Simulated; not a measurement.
The cell is the one relaxed in the Materials Project (mp-2384), not relaxed further here; entries there can be hypothetical.

LaP: DFT, r2SCAN, PAW with the program's default frozen-core files, scalar-relativistic.

```yaml
crystal:
  lattice:
    - [0.0, 3.0332503348, 3.0332503348]
    - [3.0332503348, 0.0, 3.0332503348]
    - [3.0332503348, 3.0332503348, 0.0]
  atoms:
    - { symbol: La, position: [0.0, 0.0, 0.0] }
    - { symbol: P, position: [0.5, 0.5, 0.5] }
kpoints:
  mp_grid: { grid: [12, 12, 12] }
  band_path:
    path:
      - [0.0, 0.0, 0.0]
      - [0.5, 0.0, 0.5]
      - [0.625, 0.25, 0.625]
      - [0.375, 0.375, 0.75]
      - [0.0, 0.0, 0.0]
      - [0.5, 0.5, 0.5]
      - [0.5, 0.25, 0.75]
      - [0.5, 0.0, 0.5]
    npoints: 8
scf:
  occupations: { method: fermi_dirac, width: 0.05 }
hamiltonian:
  xc: r2scan
  pseudopotentials: { kind: paw }
output:
  forces: true
  stress: true
  eigenvalues: true
  efg: { contact_densities: true }
  populations: true
  bader: true
  dos: { projected: true, de: 0.2, e_range: [-14, 8] }
```

Output:

```
La: projections on atomic orbitals take those of the free atom [Kr 4d10] 4f0 5s2 5p6 5d1 6s2, of charge +0.00 (hamiltonian.pseudopotentials.projection_atoms); the dataset's partial waves leave at most 1.9e-5 of an orbital's norm unspanned inside its sphere
La: output.efg is read without spin–orbit coupling, which moves field gradients at and beside such atoms by some per cent and up to a factor of two; PAW files take it under magnetization.noncollinear and magnetization.spin_orbit
Engine: dft
Pseudopotentials: kind: paw
Pseudopotential: La, paw, valence charge 11, recommended cutoff 500 eV (meta_gga)
Pseudopotential: P, paw, valence charge 5, recommended cutoff 500 eV (meta_gga)
Functional definition: r2SCAN
  parameter k0 = 0.174
  parameter k1 = 0.065
  parameter a1 = 4.9479
  exchange = r2scan_x(k0 = k0, k1 = k1, a1 = a1)
  correlation = r2scan_c
Crystal: 2 atoms, lattice volume = 55.815 Å³
Basis set: ecut = 500 eV, 1411 PW (Γ), exchange–correlation on 128×128×128 points (64 copies of the dense FFT grid, shifted against one another)
Bands: 12, of which v1, the nominal top of the filled ones, is band 8 counted from 1 (7 counted from 0)
Symmetry: 48 space group operations
Space group: Fm-3m (ITA 225), of the structure as read, at distance tolerance 3.8e-5 Å
k-points: 72 of 1728
Non-local potential: La, projectors of the file, l = 0: 3, l = 1: 2, l = 2: 2, l = 3: 3
Non-local potential: P, projectors of the file, l = 0: 2, l = 1: 2, l = 2: 2
PAW form: soft (Blöchl's): semilocal exchange-correlation on the pseudo side does not see the compensation charge
PAW frozen core: La, regenerated for the run's functional (the file was generated under x = pbe(κ = 0.804, μ = 0.2195149727645171), c = pbe(β = 0.06672455060314922))
PAW frozen core: P, regenerated for the run's functional (the file was generated under x = pbe(κ = 0.804, μ = 0.2195149727645171), c = pbe(β = 0.06672455060314922))
PAW one-centre angular grid: La, 974 points (default); XC on 160 Gauss nodes
PAW one-centre angular grid: P, 302 points (default); XC on 160 Gauss nodes
Initial density: superposition of atomic densities (neutral atoms: chi_scale 0, normalization atom), corrected by the library's trained network
Initial wavefunctions: pseudopotential atomic-orbital guess
Functional: x = r2scan, c = r2scan; τ floored in thin density (d = 2e-4 eV/Å³)
SCF iter   1: F=—  HF=-7027.459470 eV  |F-HF|=—  |Δ(HF+E_count)|=         —  Δρ=7.78e-3  dr2=6.29e-2  dr2_τ=7.56e-3  ethr=1.77e-3  ⟨swp⟩=5.2  Hψ=4841  notcnv=0
preconditioner: auto → none  [insulator: Δε(μ)=0.116 eV  Ē_g=11.871 eV  σ=0.050 eV  W_gap=0.52  n_scr=14 (ndim 8)  ℏωp=18.6 eV  f_vac=0.000  D(μ)=0.04/eV (n_scr^D=0)  ε∞_Penn≈3.5]
SCF iter   2: F=—  HF=-7027.489113 eV  |F-HF|=—  |Δ(HF+E_count)|=   2.96e-2  Δρ=2.95e-3  dr2=6.18e-3  dr2_τ=1.06e-3  ethr=3.93e-4  ⟨swp⟩=3.2  Hψ=2541  notcnv=0
SCF iter   3: F=—  HF=-7027.487942 eV  |F-HF|=—  |Δ(HF+E_count)|=   1.17e-3  Δρ=1.36e-3  dr2=7.91e-4  dr2_τ=2.76e-5  ethr=3.86e-5  ⟨swp⟩=2.2  Hψ=1513  notcnv=0
SCF iter   4: F=—  HF=-7027.488135 eV  |F-HF|=—  |Δ(HF+E_count)|=   1.93e-4  Δρ=4.11e-4  dr2=6.29e-5  dr2_τ=5.09e-6  ethr=4.94e-6  ⟨swp⟩=2.1  Hψ=1547  notcnv=0
SCF iter   5: F=—  HF=-7027.488152 eV  |F-HF|=—  |Δ(HF+E_count)|=   1.71e-5  Δρ=3.98e-5  dr2=9.05e-7  dr2_τ=3.78e-8  ethr=3.93e-7  ⟨swp⟩=2.5  Hψ=1427  notcnv=0
SCF iter   6: F=-7027.488152 eV  HF=-7027.488152 eV  |F-HF|=9.33e-9  |Δ(HF+E_count)|=   9.82e-9  Δρ=5.50e-6  dr2=9.99e-9  dr2_τ=1.50e-9  ethr=6.25e-10  ⟨swp⟩=7.6  Hψ=5299  notcnv=0
SCF 1 converged in 6 iterations: F = -7027.488152 eV  dr2 = 9.99e-9
  greatest PAW one-centre occupation: 0.967 electrons in one spin orbital (limit 2), on the La atom at site 0 (counted from 0), in its partial waves of l = 0
NSCF: frozen V_eff on 57 k-points
SCF converged after 6 iterations
Free energy (F): -7027.488152 eV
Harris-Foulkes:  -7027.488152 eV  (|F-HF|=9.33e-9)
Internal energy: -7027.487671 eV  (E = F + TS)
E sigma→0 (E₀):  -7027.487912 eV
Entropy (-TS):   -0.000481 eV (-0.240 meV/atom)
Fermi energy:    8.834381 eV
--- Per-component energies (eV) ---
  E_band       = -49.425664
  E_kinetic    = 260.787603
  E_local      = -397.014817  (includes V_loc(G=0)·N_el)
  E_nonlocal   = 127.721659
  E_hartree    = 122.418625
  E_xc         = -190.957014
  E_vxc        = -225.464929  (∫ρ·V_xc dr)
  E_paw        = -6013.714083  (= ΣΔE_a)
  E_vpaw       = -71.088917  (= ΣTr[D̂ρ^β])
  E_aug_tail   = 0.000001  (compensation charges beyond the density's cutoff)
  E_vtau       = 10.796205  (kinetic-family band-sum trace: ∫τ·v_τ [+ j·A + Jᵃ·Aᵃ] dr)
  E_ewald      = -936.707315
  E_core_change = -0.022330  (= ΣΔE_core)
  E_smearing   = -0.000481  (= −TS)
  E_closure    = 0.000000  (closes the sum)
  Σ components = -7027.488152   (vs F -7027.488152, Δ=0.00e0)
--- Forces (eV/Å), atoms counted from 1 ---
  atom   1  La    -0.00000000     0.00000000     0.00000000
  atom   2  P      0.00000000    -0.00000000    -0.00000000
  max |Σ_I F_I| component: 4.60e-31 eV/Å
--- Stress (GPa, compression-positive) ---
        0.181332       0.000000      -0.000000
        0.000000       0.181332      -0.000000
        0.000000      -0.000000       0.181332
  P = ⅓ Tr σ = 0.1813 GPa (1.813 kbar)
--- PAW observables at the nuclei: V_zz in 10²¹ V/m², potentials from the cell's mean, atoms counted from 1 ---
  atom   1  La V_zz =    +0.000000   η = 0.0000   by run symmetry: forbidden
            electrostatic potential = -9873.264826 V   contact ρ = 2245800.243324 e/Å³
  atom   2  P  V_zz =    -0.000000   η = 0.0000   by run symmetry: forbidden
            electrostatic potential = -1498.278733 V   contact ρ = 15994.481249 e/Å³
--- Band table (eV; the first three rows and the last of 72) ---
  k-point 0: bands = ["-24.1935", "-7.2860", "-7.2860", "-7.2860", "-0.8308", "8.7765", "8.7765", "8.7765", "10.7508", "10.7508", "10.7508", "11.5388"]
  k-point 1: bands = ["-24.1904", "-7.3359", "-7.2891", "-7.2891", "-0.7376", "8.4547", "8.5595", "8.5595", "10.7629", "10.8518", "10.8518", "11.7008"]
  k-point 2: bands = ["-24.1819", "-7.4672", "-7.2974", "-7.2974", "-0.4825", "7.7446", "8.1042", "8.1042", "10.8075", "11.1079", "11.1079", "11.9346"]
  k-point 71: bands = ["-24.1320", "-7.6145", "-7.6145", "-7.5262", "-0.0724", "6.9821", "7.6846", "7.6846", "11.2318", "11.2318", "12.0647", "12.0647"]
--- Löwdin populations: 2 sites ---
  site symbol       q [e]
     0     La     10.4835
     1      P      5.4865
  spilling = 0.001878 (of n_electrons = 16.000000)
--- Bader charges: 2 sites ---
  site symbol  charge [e]  shift [e]
     0     La      1.7267     0.0000
     1      P     -1.7267     0.0000
  estimated error of the sums over rays = 5.6e-4 e
```

populations.tsv:

```
# site	symbol	l	j	q
# orbitals = lowdin
# n_electrons = 16.000000
# spilling = 0.001878
# projection_atom_La: [Kr 4d10] 4f0 5s2 5p6 5d1 6s2
0	La	0_5S	-	1.954022
0	La	0_6S	-	0.439807
0	La	1_5P	-	5.976594
0	La	2_5D	-	1.933363
0	La	3_4F	-	0.179677
1	P	0_3S	-	1.492851
1	P	1_3P	-	3.993640
```

bader_charges.tsv:

```
# site	symbol	x_ang	y_ang	z_ang	partial_charge_e	electrons	volume_ang3	relative_density_drop	shared_charge_e	partial_wave_shift_e
# quadrature_error_electrons = 5.6e-4
0	La	0.0000	0.0000	0.0000	1.72665	55.27335	22.45	-	1.72665	0.00000
1	P	3.0333	3.0333	3.0333	-1.72665	16.72665	33.36	-	-1.72665	0.00000
```

Run time: the run behind this (2 atoms in its input) took 16 s of wall time on one thread (processor not recorded). The program was a development build.
